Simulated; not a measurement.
# From the elastic tensor of ScPt3 to moduli and sound speeds

Theory: DFT PBEsol, scalar-relativistic, plane waves, PAW. Settings: 420 eV plane-wave cutoff, Γ-centred 10×10×10 mesh, Fermi-Dirac smearing of 0.15 eV. No spin polarisation.

Symmetry: Pm-3m, No. 221, cubic system. Conventional cell: a = 3.954 Å, b = 3.954 Å, c = 3.954 Å, α = 90.00°, β = 90.00°, γ = 90.00°. Sc (site symmetry m-3m) has 12 Pt at 2.80 Å as nearest neighbours. Pt (site symmetry 4/mmm) has 4 Sc at 2.80 Å and 8 Pt at 2.80 Å as nearest neighbours.

In a metal, frequencies and elastic constants depend on the k mesh and the smearing, soft modes and shear constants most. Spin–orbit coupling is left out, which can shift energies with elements as heavy as these.

Relaxed-ion constants (GPa, on the Cartesian axes of the calculation):
C11 = 332.6, C12 = 172.5, C13 = 172.5, C22 = 332.6, C23 = 172.5, C33 = 332.6, C44 = 133.8, C55 = 133.8, C66 = 133.8 GPa; the others vanish.

Density 16.933 g/cm³; 4 atoms in 61.80 Å³.

The values that follow are for a polycrystal of randomly turned grains, by Hill's mean where one number stands.

With S = C⁻¹: B_V = (C11+C22+C33+2(C12+C13+C23))/9, G_V = (C11+C22+C33−C12−C13−C23+3(C44+C55+C66))/15, 1/B_R = S11+S22+S33+2(S12+S13+S23), 15/G_R = 4(S11+S22+S33−S12−S13−S23)+3(S44+S55+S66); Hill is their mean. Then v_l = √((B+4G/3)/ρ), v_t = √(G/ρ), v_m = [(2/v_t³+1/v_l³)/3]^(−1/3) and Θ = (ħ/k_B)·v_m·(6π²n/V)^(1/3) for n atoms in the volume V; E = 9BG/(3B+G), ν = (3B−2G)/(2(3B+G)) and A^U = 5G_V/G_R + B_V/B_R − 6.

- Bulk modulus, Voigt / Reuss / Hill: 225.9 / 225.9 / 225.9 GPa
- Shear modulus, Voigt / Reuss / Hill: 112.3 / 105.5 / 108.9 GPa
- Young's modulus: 281 GPa
- Poisson ratio: 0.292
- Pugh ratio B/G: 2.07 (over 1.75, the rule of thumb for ductile)
- Universal anisotropy index: 0.32
- Longitudinal and transverse sound speeds: 4681 and 2536 m/s
- Debye temperature from the mean sound speed: 338 K

Cost: 1 run of about 1.6 core-minutes, on Arm Neoverse V1 (shared hosts).